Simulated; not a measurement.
**CaCu5: strain energy, fitted**

CaCu5, P6/mmm, a = 5.118 Å, c = 4.053 Å. The structure is a Materials Project entry; whether it is the stable form wasn't checked. The program: PBE, PAW, 420 eV, Γ-centred 12×12×10 mesh on 6 atoms, Gaussian smearing 0.10 eV; no spin polarisation. Series: biaxial strain in the a-b plane, c and atoms relaxed; x is the strain in per cent. y is the free energy over the unstrained cell, V0 = 15.326 Å³/atom.

| x (%) | y (meV/atom) |
| --- | --- |
| -3.0 | ? |
| -2.0 | 5.40 |
| -1.0 | 1.30 |
| 0.0 | 0.00 |
| 1.0 | 1.30 |
| 2.0 | 5.32 |

Question: Fit y = c2 x² + c3 x³ to the other rows, turn c2 into a modulus, and predict the missing energy.

Answer: Least squares on the rows shown. y = 1.338 x² − 0.004923 x³. In eV per unit strain² c2 is 13.38; M is the biaxial modulus (E = M V0 ε²): 13.38 × 160.2 / (15.326) = 140 GPa. At x = -3.0 the fit asked for gives 12.17 meV/atom. The run gave 12.89 meV/atom, so the fit is 0.72 meV/atom too low, 5.6 % of the span of the series, against an rms of 0.03 meV/atom on the fitted rows. The row lies outside the fitted range. With a term in x⁴ added, a fit to the same known rows predicts 12.79 meV/atom, so most of the miss is curvature that the known rows already hold.

Cost: 6 runs of about 16 core-minutes in all, on AMD EPYC 7R43 (Zen 3) (shared hosts).